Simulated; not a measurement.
# LaN: the effect of functional

The system is LaN.

```
CELL_PARAMETERS angstrom
4.54593 0.00000 0.00000
0.00000 4.54593 0.00000
0.00000 0.00000 3.82978
ATOMIC_POSITIONS crystal
La 0.00000 0.50000 0.73851
La 0.50000 0.00000 0.26149
N 0.00000 0.00000 0.00000
N 0.50000 0.50000 0.00000
```

The cell comes from a database or a generator and needn't be the stable form of this composition.

The cell isn't the ideal one: volume scaled by 1.06.

Alike in all runs:

| Item | Value |
| --- | --- |
| Program | unnamed code |
| Task | single point |
| Potentials or basis | built-in PAW |
| k mesh | 6 × 6 × 7 |
| Occupations | fermi-dirac, width 0.05 eV |
| Spin | no spin polarisation |

```csv
functional,cutoff,gap on the mesh (eV),pressure (GPa),largest force (eV/Å)
r2SCAN,500 eV (not typed: the program's choice for these potentials),1.99,-6.7,0.62
LDA,420 eV (not typed: the program's choice for these potentials),?,?,?
PBEsol,420 eV (not typed: the program's choice for these potentials),1.44,-9.3,0.76
```

What does the run with functional LDA give?

gap on the mesh 1.41 eV; pressure -11.7 GPa; largest force 0.86 eV/Å.

Caveats: odd divisions of the mesh miss points on the zone boundary, where band edges often lie, so the gap on the mesh can be too wide; spin-orbit coupling is left out, which moves the levels of the heavy elements; the PAW data sets come from PBE, with cores solved anew for the run's functional, which leaves a small shift of forces and pressure; the magnetic or orbital state may not be the lowest (some runs).

A k mesh can miss the band edges.

Runs at the PBE level aren't shown here.

Wall-clock times with 4 atoms in the input: PBEsol single point, 5.3 s; LDA single point, 6.4 s; r2SCAN single point, 10 s. They ran on one thread of Intel Xeon at 2.3 GHz. Launch command: `dft run input.yaml --threads 1 --pin off --max-ram 3584MiB --backend cpu --events-out ev --progress --plain --runs-dir out`. This isn't a like-for-like benchmark. The hosts were shared, so the times are rough. The program was a development build.
